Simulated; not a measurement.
## FePt3 (Pm-3m): the volume from the results

```
CELL_PARAMETERS angstrom
3.86400 0.00000 0.00000
0.00000 3.86400 0.00000
0.00000 0.00000 3.86400
ATOMIC_POSITIONS crystal
Fe 0.00000 0.00000 0.00000
Pt 0.00000 0.50000 0.50000
Pt 0.50000 0.00000 0.50000
Pt 0.50000 0.50000 0.00000
```

The reference geometry is a structure as deposited in COD; nothing is relaxed.

Settings: LDA, 8×8×8 k mesh, Fermi–Dirac smearing of 0.05 eV. PAW means the program on its default frozen-core files. Site moments are integrated in spheres about the atoms. Start moments (μB): Fe1 3.

The cell is scaled evenly, and every run starts from the same moments. Some of the runs:

```csv
V/V₀,cell moment (μB),largest site moment (μB),F − F(V₀) (meV/atom),pressure (GPa)
0.8,3.28,2.50,532,85.9
0.9,3.64,2.81,63,24.8
1.05,4.17,3.22,58,-17.6
```

Task: Another run of the series gave cell moment (μB) = 4.42, largest site moment (μB) = 3.40, F − F(V₀) (meV/atom) = 365, pressure (GPa) = -32.6. At which V/V₀ was it made?
A. 1.18
B. 0.72
C. 0.95
D. 1.1
E. 0.85

Result: A. V/V₀ = 1.18.

Task: Another run of the series gave cell moment (μB) = 3.45, largest site moment (μB) = 2.66, F − F(V₀) (meV/atom) = 229, pressure (GPa) = 50.5. At which V/V₀ was it made?
A. 1.18
B. 0.85
C. 0.95
D. 0.72
E. 1.1

Result: B. V/V₀ = 0.85.

The whole series:

```csv
V/V₀,cell moment (μB),largest site moment (μB),F − F(V₀) (meV/atom),pressure (GPa)
0.72,0.00,0.00,1399,162.6
0.8,3.28,2.50,532,85.9
0.85,3.45,2.66,229,50.5
0.9,3.64,2.81,63,24.8
0.95,3.87,2.99,-5,6.2
1,4.04,3.12,0,-7.6
1.05,4.17,3.22,58,-17.6
1.1,4.28,3.30,155,-25.0
1.18,4.42,3.40,365,-32.6
```

The PAW files were made with PBE; the program remakes their cores once for the run's functional and then keeps them frozen. Under strong compression frozen cores are worth checking against an all-electron run. The runs typed with the search for lower states off end where their start leads. Spin–orbit coupling is left out although heavy atoms are present. These are results for the start and cell typed. The real compound can order otherwise, in a larger cell, or not at all, since semilocal functionals without spin fluctuations often overstate magnetism; near a collapse of the moment, mesh and smearing move it by tens of per cent.

Time and hardware: 9 timed runs behind this (inputs of 4 atoms) took 5.5 to 9.6 s of wall time each (median 7.7 s), on 2 threads of Arm Neoverse V2. Launch command: `dft run input.yaml --threads 2 --pin off --max-ram 6144MiB --backend cpu --events-out ev --progress --plain --runs-dir out`. The hosts were shared, so the times are rough. The program was a development build.
